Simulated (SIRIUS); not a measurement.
# TaS2 (R3m) in SIRIUS: equation of state, part 2 of 3

SIRIUS 7.12.0.

## (4) Equation of state, PBEsol, 19.94 Å³/atom (volume scaled by 0.98)

Input file sirius.json:

```json
{
  "control": {
    "processing_unit": "cpu",
    "std_evp_solver_name": "lapack",
    "gen_evp_solver_name": "lapack",
    "verbosity": 2,
    "print_forces": false,
    "ortho_rf": true,
    "use_second_variation": true,
    "rmt_max": 3.0,
    "num_bands_to_print": 24,
    "save_wf": true
  },
  "parameters": {
    "electronic_structure_method": "full_potential_lapwlo",
    "xc_functionals": ["XC_GGA_X_PBE_SOL", "XC_GGA_C_PBE_SOL"],
    "core_relativity": "dirac",
    "valence_relativity": "iora",
    "num_fv_states": 38,
    "smearing": "fermi_dirac",
    "smearing_width": 0.0018374661,
    "pw_cutoff": 20,
    "gk_cutoff": 3.82,
    "lmax_apw": 11,
    "lmax_rho": 8,
    "lmax_pot": 8,
    "num_mag_dims": 0,
    "auto_rmt": 0,
    "ngridk": [9, 9, 9],
    "shiftk": [0, 0, 0],
    "num_dft_iter": 80,
    "energy_tol": 1e-07,
    "density_tol": 1e-05,
    "use_symmetry": true
  },
  "settings": {"tol_ne": 1e-10},
  "iterative_solver": {"type": "exact"},
  "mixer": {"type": "anderson", "beta": 0.5, "max_history": 8},
  "unit_cell": {
    "lattice_vectors": [
      [3.1324338177, 1.8085115078, 11.8787045235],
      [-3.1324338177, 1.8085115078, 11.8787045235],
      [0.0, -3.6170230157, 11.8787045235]
    ],
    "atom_types": ["S", "Ta"],
    "atom_files": {"S": "S.json", "Ta": "Ta.json"},
    "atoms": {
      "S": [[0.41844593, 0.41844593, 0.41844593], [0.58180508, 0.58180508, 0.58180508]],
      "Ta": [[0.16674899, 0.16674899, 0.16674899]]
    }
  }
}
```

Input file S.json:

```json
{
  "name": "sulphur",
  "symbol": "S",
  "number": 16,
  "mass": 32.065,
  "rmin": 1e-06,
  "rmt": 2.09,
  "nrmt": 800,
  "rinf": 13.52,
  "core": "1s",
  "valence": [
    {"basis": [{"enu": 0.03, "dme": 0, "n": 0, "auto": 0}, {"enu": 0.03, "dme": 1, "n": 0, "auto": 0}]},
    {"l": 0, "n": 1, "basis": [{"enu": -0.0066, "dme": 0, "n": 0, "auto": 0}]},
    {"l": 1, "n": 2, "basis": [{"enu": 0.13, "dme": 0, "n": 0, "auto": 0}]},
    {"l": 2, "n": 3, "basis": [{"enu": 0.13, "dme": 0, "n": 0, "auto": 0}]},
    {"l": 3, "n": 4, "basis": [{"enu": 0.13, "dme": 0, "n": 0, "auto": 0}]}
  ],
  "lo": [
    {
      "l": 0,
      "basis": [{"enu": -0.0066, "dme": 0, "n": 0, "auto": 0}, {"enu": -0.0066, "dme": 1, "n": 0, "auto": 0}]
    },
    {
      "l": 0,
      "basis": [{"enu": -0.0066, "dme": 1, "n": 0, "auto": 0}, {"enu": -0.0066, "dme": 2, "n": 0, "auto": 0}]
    },
    {
      "l": 0,
      "basis": [{"enu": -7.3463, "dme": 0, "n": 2, "auto": 1}, {"enu": -7.3463, "dme": 1, "n": 2, "auto": 1}]
    },
    {
      "l": 0,
      "basis": [{"enu": -0.0066, "dme": 0, "n": 0, "auto": 0}, {"enu": 2.7406, "dme": 0, "n": 0, "auto": 0}]
    },
    {"l": 1, "basis": [{"enu": 0.13, "dme": 0, "n": 0, "auto": 0}, {"enu": 0.13, "dme": 1, "n": 0, "auto": 0}]},
    {
      "l": 1,
      "basis": [{"enu": -5.3582, "dme": 0, "n": 2, "auto": 1}, {"enu": -5.3582, "dme": 1, "n": 2, "auto": 1}]
    },
    {
      "l": 1,
      "basis": [{"enu": -5.3582, "dme": 1, "n": 2, "auto": 1}, {"enu": 0.13, "dme": 0, "n": 0, "auto": 0}]
    },
    {"l": 1, "basis": [{"enu": 0.13, "dme": 0, "n": 0, "auto": 0}, {"enu": 4.3424, "dme": 0, "n": 0, "auto": 0}]},
    {"l": 2, "basis": [{"enu": 0.13, "dme": 0, "n": 0, "auto": 0}, {"enu": 0.13, "dme": 1, "n": 0, "auto": 0}]},
    {"l": 2, "basis": [{"enu": 0.13, "dme": 1, "n": 0, "auto": 0}, {"enu": 0.13, "dme": 2, "n": 0, "auto": 0}]},
    {"l": 2, "basis": [{"enu": 0.13, "dme": 0, "n": 0, "auto": 0}, {"enu": 3.7013, "dme": 0, "n": 0, "auto": 0}]},
    {"l": 3, "basis": [{"enu": 0.13, "dme": 0, "n": 0, "auto": 0}, {"enu": 0.13, "dme": 1, "n": 0, "auto": 0}]}
  ],
  "free_atom": [... radial grid and density of the free atom, the start of the SCF ...]
}
```

Input file Ta.json:

```json
{
  "name": "tantalum",
  "symbol": "Ta",
  "number": 73,
  "mass": 180.94788,
  "rmin": 1e-06,
  "rmt": 2.41,
  "nrmt": 800,
  "rinf": 15.8,
  "core": "1s2s2p3s3p3d4s4p4d",
  "valence": [
    {"basis": [{"enu": 0.03, "dme": 0, "n": 0, "auto": 0}, {"enu": 0.03, "dme": 1, "n": 0, "auto": 0}]},
    {"l": 0, "n": 1, "basis": [{"enu": 0.13, "dme": 0, "n": 0, "auto": 0}]},
    {"l": 1, "n": 2, "basis": [{"enu": 0.13, "dme": 0, "n": 0, "auto": 0}]},
    {"l": 2, "n": 3, "basis": [{"enu": 0.13, "dme": 0, "n": 0, "auto": 0}]},
    {"l": 3, "n": 4, "basis": [{"enu": 0.13, "dme": 0, "n": 0, "auto": 0}]},
    {"l": 4, "n": 5, "basis": [{"enu": 0.13, "dme": 0, "n": 0, "auto": 0}]}
  ],
  "lo": [
    {"l": 0, "basis": [{"enu": 0.13, "dme": 0, "n": 0, "auto": 0}, {"enu": 0.13, "dme": 1, "n": 0, "auto": 0}]},
    {
      "l": 0,
      "basis": [{"enu": -2.4072, "dme": 0, "n": 5, "auto": 1}, {"enu": -2.4072, "dme": 1, "n": 5, "auto": 1}]
    },
    {
      "l": 0,
      "basis": [{"enu": -2.4072, "dme": 1, "n": 5, "auto": 1}, {"enu": 0.13, "dme": 0, "n": 0, "auto": 0}]
    },
    {"l": 0, "basis": [{"enu": 0.13, "dme": 0, "n": 0, "auto": 0}, {"enu": 2.8848, "dme": 0, "n": 0, "auto": 0}]},
    {"l": 1, "basis": [{"enu": 0.13, "dme": 0, "n": 0, "auto": 0}, {"enu": 0.13, "dme": 1, "n": 0, "auto": 0}]},
    {
      "l": 1,
      "basis": [{"enu": -1.1803, "dme": 0, "n": 5, "auto": 1}, {"enu": -1.1803, "dme": 1, "n": 5, "auto": 1}]
    },
    {
      "l": 1,
      "basis": [{"enu": -1.1803, "dme": 1, "n": 5, "auto": 1}, {"enu": 0.13, "dme": 0, "n": 0, "auto": 0}]
    },
    {"l": 1, "basis": [{"enu": 0.13, "dme": 0, "n": 0, "auto": 0}, {"enu": 3.298, "dme": 0, "n": 0, "auto": 0}]},
    {"l": 2, "basis": [{"enu": 0.13, "dme": 0, "n": 0, "auto": 0}, {"enu": 0.13, "dme": 1, "n": 0, "auto": 0}]},
    {"l": 2, "basis": [{"enu": 0.13, "dme": 1, "n": 0, "auto": 0}, {"enu": 0.13, "dme": 2, "n": 0, "auto": 0}]},
    {"l": 2, "basis": [{"enu": 0.13, "dme": 0, "n": 0, "auto": 0}, {"enu": 2.8159, "dme": 0, "n": 0, "auto": 0}]},
    {"l": 3, "basis": [{"enu": 0.13, "dme": 0, "n": 0, "auto": 0}, {"enu": 0.13, "dme": 1, "n": 0, "auto": 0}]},
    {
      "l": 3,
      "basis": [{"enu": -0.6547, "dme": 0, "n": 4, "auto": 1}, {"enu": -0.6547, "dme": 1, "n": 4, "auto": 1}]
    },
    {
      "l": 3,
      "basis": [{"enu": -0.6547, "dme": 1, "n": 4, "auto": 1}, {"enu": 0.13, "dme": 0, "n": 0, "auto": 0}]
    },
    {"l": 3, "basis": [{"enu": 0.13, "dme": 0, "n": 0, "auto": 0}, {"enu": 4.1244, "dme": 0, "n": 0, "auto": 0}]},
    {"l": 4, "basis": [{"enu": 0.13, "dme": 0, "n": 0, "auto": 0}, {"enu": 0.13, "dme": 1, "n": 0, "auto": 0}]},
    {"l": 4, "basis": [{"enu": 0.13, "dme": 0, "n": 0, "auto": 0}, {"enu": 3.4357, "dme": 0, "n": 0, "auto": 0}]}
  ],
  "free_atom": [... radial grid and density of the free atom, the start of the SCF ...]
}
```

Input file sirius_start.json:

```json
{
  "control": {
    "processing_unit": "cpu",
    "std_evp_solver_name": "lapack",
    "gen_evp_solver_name": "lapack",
    "verbosity": 1,
    "print_forces": false,
    "ortho_rf": true,
    "use_second_variation": true,
    "rmt_max": 3.0,
    "num_bands_to_print": 24,
    "save_wf": false
  },
  "parameters": {
    "electronic_structure_method": "full_potential_lapwlo",
    "xc_functionals": ["XC_LDA_X", "XC_LDA_C_PW"],
    "core_relativity": "dirac",
    "valence_relativity": "iora",
    "num_fv_states": 38,
    "smearing": "fermi_dirac",
    "smearing_width": 0.0055123983,
    "pw_cutoff": 20,
    "gk_cutoff": 3.05,
    "lmax_apw": 11,
    "lmax_rho": 8,
    "lmax_pot": 8,
    "num_mag_dims": 0,
    "auto_rmt": 0,
    "ngridk": [4, 4, 4],
    "shiftk": [0, 0, 0],
    "num_dft_iter": 30,
    "energy_tol": 0.01,
    "density_tol": 0.05,
    "use_symmetry": true
  },
  "settings": {"tol_ne": 1e-10},
  "iterative_solver": {"type": "exact"},
  "mixer": {"type": "anderson", "beta": 0.5, "max_history": 8},
  "unit_cell": {
    "lattice_vectors": [
      [3.1324338177, 1.8085115078, 11.8787045235],
      [-3.1324338177, 1.8085115078, 11.8787045235],
      [0.0, -3.6170230157, 11.8787045235]
    ],
    "atom_types": ["S", "Ta"],
    "atom_files": {"S": "S.json", "Ta": "Ta.json"},
    "atoms": {
      "S": [[0.41844593, 0.41844593, 0.41844593], [0.58180508, 0.58180508, 0.58180508]],
      "Ta": [[0.16674899, 0.16674899, 0.16674899]]
    }
  }
}
```

Potentials or basis: all-electron FP-LAPW, apw+lo standard.

The run is started by

```
$ OMP_NUM_THREADS=1 sirius.scf --input=sirius_start.json --output=start.json
$ OMP_NUM_THREADS=1 sirius.scf --input=sirius.json --output=output.json --task=1
```

What it wrote:

```text
[info] SIRIUS version : 7.12.0
[info] number of MPI ranks           : 1
[info] MPI grid                      : 1 1
[info] maximum number of OMP threads : 1
[fft] FFT context for density and potential
[fft] =====================================
[fft]   plane wave cutoff                     : 20
[fft]   grid size                             : 90 90 90   total : 729000
[fft]   grid limits                           : -44 45   -44 45   -44 45
[fft]   number of G-vectors within the cutoff : 54555
[fft]   number of G-shells                    : 5078
[fft] FFT context for coarse grid
[fft] =====================================
[fft]   plane wave cutoff                     : 7.64
[fft]   grid size                             : 36 36 36   total : 46656
[fft]   grid limits                           : -17 18   -17 18   -17 18
[fft]   number of G-vectors within the cutoff : 3047
[fft]   number of G-shells                    : 336
[unit cell] lattice vectors
[unit cell]   a1 :       3.1324338177      1.8085115078     11.8787045235
[unit cell]   a2 :      -3.1324338177      1.8085115078     11.8787045235
[unit cell]   a3 :       0.0000000000     -3.6170230157     11.8787045235
[unit cell] reciprocal lattice vectors
[unit cell]   b1 :       1.0029238721      0.5790383676      0.1763151106
[unit cell]   b2 :      -1.0029238721      0.5790383676      0.1763151106
[unit cell]   b3 :       0.0000000000     -1.1580767351      0.1763151106
[unit cell] unit cell volume :       403.76020344 [a.u.^3]
[... 485 lines left out ...]
[generate_core_charge_density]   n,l,k : 3 1 1  energy :         -88.46214090
[generate_core_charge_density]   n,l,k : 3 1 2  energy :         -78.41787002
[... 35 lines left out ...]
[find] valence_eval_sum               :    -109.57292396
[find] core_eval_sum                  :   -9902.55550912
[find] kinetic energy                 :   18335.30155957
[find] enuc                           :  -20456.08615046
[find] <rho|V^{XC}>                   :    -477.43978015
[find] <rho|E^{XC}>                   :    -362.95194410
[find] <mag|B^{XC}>                   :       0.00000000
[find] <rho|V^{H}>                    :  -27869.99021238
[find] smearing (-TS)                 :      -0.00068107
[find] SCF correction                 :      -0.00000029
[find] Total energy                   :  -16418.73164148 (Ha),  -32837.46328297 (Ry)
[find] Free energy (E-TS)             :  -16418.73232255 (Ha),  -32837.46464510 (Ry)
[find] band gap (eV)                  :       0.00000000
[find] Efermi                         :       0.22559502
[find] iteration : 9, RMS (target) : 2.7176e-06 (1.0000e-05) , energy difference (target) : -3.3266e-08 (1.0000e-07)
[find] converged after 10 SCF iterations!
[find] Charges and magnetic moments
[find] --------------------------------------------------------------------------------
[find] atom      charge    core leakage
[find] --------------------------------------------------------------------------------
[find]    0   14.247706    0.000000e+00
[find]    1   14.247221    0.000000e+00
[find]    2   70.547835    3.762704e-06
[find] total core leakage    : 3.76270395e-06
[find] interstitial charge   : 5.957232
[find] total charge          : 104.999993
[find] Energy
[find] --------------------------------------------------------------------------------
[find] valence_eval_sum               :    -109.57292396
[find] core_eval_sum                  :   -9902.55550912
[find] kinetic energy                 :   18335.30155957
[find] enuc                           :  -20456.08615046
[find] <rho|V^{XC}>                   :    -477.43978015
[find] <rho|E^{XC}>                   :    -362.95194410
[find] <mag|B^{XC}>                   :       0.00000000
[find] <rho|V^{H}>                    :  -27869.99021238
[find] smearing (-TS)                 :      -0.00068107
[find] SCF correction                 :      -0.00000029
[find] Total energy                   :  -16418.73164148 (Ha),  -32837.46328297 (Ry)
[find] Free energy (E-TS)             :  -16418.73232255 (Ha),  -32837.46464510 (Ry)
[find] band gap (eV)                  :       0.00000000
[find] Efermi                         :       0.22559502
```

Wall time 5.7 min (1 thread of Arm Neoverse V2, shared host); peak memory 1.1 GiB.

Results:

```
Free energy                                       : -446776.4669 eV
Band gap on the k mesh                            : none (metal or under the smearing width)
All electrons inside the program's atomic spheres : Ta 70.55; S 14.25 (radii S 2.09, Ta 2.41 bohr)
```

## (5) Equation of state, PBEsol, 20.76 Å³/atom (volume scaled by 1.02)

Edit sirius.json of step 4 so:

```diff
@@ -40,5 +40,5 @@
     "lattice_vectors": [
-      [3.1324338177, 1.8085115078, 11.8787045235],
-      [-3.1324338177, 1.8085115078, 11.8787045235],
-      [0.0, -3.6170230157, 11.8787045235]
+      [3.174484927, 1.8327897272, 12.03816925],
+      [-3.174484927, 1.8327897272, 12.03816925],
+      [0.0, -3.6655794544, 12.03816925]
     ],
```

Input file S.json:

```json
{
  "name": "sulphur",
  "symbol": "S",
  "number": 16,
  "mass": 32.065,
  "rmin": 1e-06,
  "rmt": 2.09,
  "nrmt": 800,
  "rinf": 13.52,
  "core": "1s",
  "valence": [
    {"basis": [{"enu": 0.01, "dme": 0, "n": 0, "auto": 0}, {"enu": 0.01, "dme": 1, "n": 0, "auto": 0}]},
    {"l": 0, "n": 1, "basis": [{"enu": -0.0266, "dme": 0, "n": 0, "auto": 0}]},
    {"l": 1, "n": 2, "basis": [{"enu": 0.11, "dme": 0, "n": 0, "auto": 0}]},
    {"l": 2, "n": 3, "basis": [{"enu": 0.11, "dme": 0, "n": 0, "auto": 0}]},
    {"l": 3, "n": 4, "basis": [{"enu": 0.11, "dme": 0, "n": 0, "auto": 0}]}
  ],
  "lo": [
    {
      "l": 0,
      "basis": [{"enu": -0.0266, "dme": 0, "n": 0, "auto": 0}, {"enu": -0.0266, "dme": 1, "n": 0, "auto": 0}]
    },
    {
      "l": 0,
      "basis": [{"enu": -0.0266, "dme": 1, "n": 0, "auto": 0}, {"enu": -0.0266, "dme": 2, "n": 0, "auto": 0}]
    },
    {
      "l": 0,
      "basis": [{"enu": -7.3663, "dme": 0, "n": 2, "auto": 1}, {"enu": -7.3663, "dme": 1, "n": 2, "auto": 1}]
    },
    {
      "l": 0,
      "basis": [{"enu": -0.0266, "dme": 0, "n": 0, "auto": 0}, {"enu": 2.7206, "dme": 0, "n": 0, "auto": 0}]
    },
    {"l": 1, "basis": [{"enu": 0.11, "dme": 0, "n": 0, "auto": 0}, {"enu": 0.11, "dme": 1, "n": 0, "auto": 0}]},
    {
      "l": 1,
      "basis": [{"enu": -5.3782, "dme": 0, "n": 2, "auto": 1}, {"enu": -5.3782, "dme": 1, "n": 2, "auto": 1}]
    },
    {
      "l": 1,
      "basis": [{"enu": -5.3782, "dme": 1, "n": 2, "auto": 1}, {"enu": 0.11, "dme": 0, "n": 0, "auto": 0}]
    },
    {"l": 1, "basis": [{"enu": 0.11, "dme": 0, "n": 0, "auto": 0}, {"enu": 4.3224, "dme": 0, "n": 0, "auto": 0}]},
    {"l": 2, "basis": [{"enu": 0.11, "dme": 0, "n": 0, "auto": 0}, {"enu": 0.11, "dme": 1, "n": 0, "auto": 0}]},
    {"l": 2, "basis": [{"enu": 0.11, "dme": 1, "n": 0, "auto": 0}, {"enu": 0.11, "dme": 2, "n": 0, "auto": 0}]},
    {"l": 2, "basis": [{"enu": 0.11, "dme": 0, "n": 0, "auto": 0}, {"enu": 3.6813, "dme": 0, "n": 0, "auto": 0}]},
    {"l": 3, "basis": [{"enu": 0.11, "dme": 0, "n": 0, "auto": 0}, {"enu": 0.11, "dme": 1, "n": 0, "auto": 0}]}
  ],
  "free_atom": [... radial grid and density of the free atom, the start of the SCF ...]
}
```

Input file Ta.json:

```json
{
  "name": "tantalum",
  "symbol": "Ta",
  "number": 73,
  "mass": 180.94788,
  "rmin": 1e-06,
  "rmt": 2.41,
  "nrmt": 800,
  "rinf": 15.8,
  "core": "1s2s2p3s3p3d4s4p4d",
  "valence": [
    {"basis": [{"enu": 0.01, "dme": 0, "n": 0, "auto": 0}, {"enu": 0.01, "dme": 1, "n": 0, "auto": 0}]},
    {"l": 0, "n": 1, "basis": [{"enu": 0.11, "dme": 0, "n": 0, "auto": 0}]},
    {"l": 1, "n": 2, "basis": [{"enu": 0.11, "dme": 0, "n": 0, "auto": 0}]},
    {"l": 2, "n": 3, "basis": [{"enu": 0.11, "dme": 0, "n": 0, "auto": 0}]},
    {"l": 3, "n": 4, "basis": [{"enu": 0.11, "dme": 0, "n": 0, "auto": 0}]},
    {"l": 4, "n": 5, "basis": [{"enu": 0.11, "dme": 0, "n": 0, "auto": 0}]}
  ],
  "lo": [
    {"l": 0, "basis": [{"enu": 0.11, "dme": 0, "n": 0, "auto": 0}, {"enu": 0.11, "dme": 1, "n": 0, "auto": 0}]},
    {
      "l": 0,
      "basis": [{"enu": -2.4272, "dme": 0, "n": 5, "auto": 1}, {"enu": -2.4272, "dme": 1, "n": 5, "auto": 1}]
    },
    {
      "l": 0,
      "basis": [{"enu": -2.4272, "dme": 1, "n": 5, "auto": 1}, {"enu": 0.11, "dme": 0, "n": 0, "auto": 0}]
    },
    {"l": 0, "basis": [{"enu": 0.11, "dme": 0, "n": 0, "auto": 0}, {"enu": 2.8648, "dme": 0, "n": 0, "auto": 0}]},
    {"l": 1, "basis": [{"enu": 0.11, "dme": 0, "n": 0, "auto": 0}, {"enu": 0.11, "dme": 1, "n": 0, "auto": 0}]},
    {
      "l": 1,
      "basis": [{"enu": -1.2003, "dme": 0, "n": 5, "auto": 1}, {"enu": -1.2003, "dme": 1, "n": 5, "auto": 1}]
    },
    {
      "l": 1,
      "basis": [{"enu": -1.2003, "dme": 1, "n": 5, "auto": 1}, {"enu": 0.11, "dme": 0, "n": 0, "auto": 0}]
    },
    {"l": 1, "basis": [{"enu": 0.11, "dme": 0, "n": 0, "auto": 0}, {"enu": 3.278, "dme": 0, "n": 0, "auto": 0}]},
    {"l": 2, "basis": [{"enu": 0.11, "dme": 0, "n": 0, "auto": 0}, {"enu": 0.11, "dme": 1, "n": 0, "auto": 0}]},
    {"l": 2, "basis": [{"enu": 0.11, "dme": 1, "n": 0, "auto": 0}, {"enu": 0.11, "dme": 2, "n": 0, "auto": 0}]},
    {"l": 2, "basis": [{"enu": 0.11, "dme": 0, "n": 0, "auto": 0}, {"enu": 2.7959, "dme": 0, "n": 0, "auto": 0}]},
    {"l": 3, "basis": [{"enu": 0.11, "dme": 0, "n": 0, "auto": 0}, {"enu": 0.11, "dme": 1, "n": 0, "auto": 0}]},
    {
      "l": 3,
      "basis": [{"enu": -0.6747, "dme": 0, "n": 4, "auto": 1}, {"enu": -0.6747, "dme": 1, "n": 4, "auto": 1}]
    },
    {
      "l": 3,
      "basis": [{"enu": -0.6747, "dme": 1, "n": 4, "auto": 1}, {"enu": 0.11, "dme": 0, "n": 0, "auto": 0}]
    },
    {"l": 3, "basis": [{"enu": 0.11, "dme": 0, "n": 0, "auto": 0}, {"enu": 4.1044, "dme": 0, "n": 0, "auto": 0}]},
    {"l": 4, "basis": [{"enu": 0.11, "dme": 0, "n": 0, "auto": 0}, {"enu": 0.11, "dme": 1, "n": 0, "auto": 0}]},
    {"l": 4, "basis": [{"enu": 0.11, "dme": 0, "n": 0, "auto": 0}, {"enu": 3.4157, "dme": 0, "n": 0, "auto": 0}]}
  ],
  "free_atom": [... radial grid and density of the free atom, the start of the SCF ...]
}
```

Edit sirius_start.json of step 4 so:

```diff
@@ -40,5 +40,5 @@
     "lattice_vectors": [
-      [3.1324338177, 1.8085115078, 11.8787045235],
-      [-3.1324338177, 1.8085115078, 11.8787045235],
-      [0.0, -3.6170230157, 11.8787045235]
+      [3.174484927, 1.8327897272, 12.03816925],
+      [-3.174484927, 1.8327897272, 12.03816925],
+      [0.0, -3.6655794544, 12.03816925]
     ],
```

The run is started by

```
$ OMP_NUM_THREADS=1 sirius.scf --input=sirius_start.json --output=start.json
$ OMP_NUM_THREADS=1 sirius.scf --input=sirius.json --output=output.json --task=1
```

It took 5.9 min on 1 thread of Arm Neoverse V2, shared host; peak memory 1.1 GiB.

The run converged. Its results:

```yaml
Free_energy: -446776.4261 eV
Band_gap_on_the_k_mesh: none (metal or under the smearing width)
All_electrons_inside_the_program's_atomic_spheres: Ta 70.47; S 14.22 (radii S 2.09, Ta 2.41 bohr)
```

(Part 2 of 3 ends here.)
